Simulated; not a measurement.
# Ga2AsP: computed properties

Theory: DFT PBE, scalar-relativistic, plane waves, PAW.

Cutoff 420 eV; k points 12×12×12 on the computed 4-atom cell (Γ-centred); Gaussian smearing, width 0.02 eV; no spin polarisation.

The structure is relaxed at this level of theory with its symmetry kept. Whether it is the stable form of this composition wasn't checked.

The structure is trigonal, space group R3m (No. 160). Conventional cell: a = 3.976 Å, b = 3.976 Å, c = 19.494 Å, α = 90.00°, β = 90.00°, γ = 120.00°. Ga (site symmetry 3m) has 3 P at 2.42 Å and 1 As at 2.48 Å as nearest neighbours. Around Ga (site symmetry 3m) lie 1 P at 2.39 Å and 3 As at 2.45 Å. P (site symmetry 3m) has 4 Ga at 2.39 to 2.42 Å as nearest neighbours. Around As (site symmetry 3m) lie 4 Ga at 2.45 to 2.48 Å.

* Volume per atom: 22.24 Å³
* Formation energy from the elements' standard states (uncorrected): -0.382 eV/atom
* Kohn–Sham band gap: 0.73 eV, direct at Γ
* Löwdin character of the top 1 eV of the valence band: As 4p 51 %, P 3p 25 %, Ga 4p 21 %
* Löwdin character of the lowest 1 eV of the conduction band: Ga 4p 28 %, Ga 4s 27 %, P 3p 13 %, P 3s 11 %, unprojected 7 %
* Electron masses at the edge by Cartesian direction of the computed cell, whose vectors are (1.988, 1.148, 6.498), (-1.988, 1.148, 6.498), (0.000, -2.296, 6.498) Å (m_e; degenerate bands sorted by energy; no spin-orbit coupling): x: 0.056; y: 0.056; z: 0.062
* Hole masses at the edge by Cartesian direction of the computed cell, whose vectors are (1.988, 1.148, 6.498), (-1.988, 1.148, 6.498), (0.000, -2.296, 6.498) Å (m_e; degenerate bands sorted by energy; no spin-orbit coupling): x: 0.52, 0.045; y: 0.52, 0.045; z: 0.96, 0.96
* Bulk modulus: 68 GPa
* Its pressure derivative: 4.7
* Bader charges (e): Ga (1 in the cell) 0.80, Ga (1 in the cell) 0.71, P (1 in the cell) -0.83, As (1 in the cell) -0.69

Run times: 10 of the runs behind this (inputs of 2 to 4 atoms) took 5.6 s to 3.3 min of wall time each (median 2.3 min), on one thread of Arm Neoverse V1 or Intel Xeon at 2.7 GHz (where recorded). For example: PBE cell relaxation, 1.9 min; PBE single point, 2.7 min; PBE fixed-volume relaxation (4 runs), 2.8 to 3.3 min each. The times give a sense of scale, and aren't a controlled comparison. Some hosts were shared with other jobs. The program was a development build.
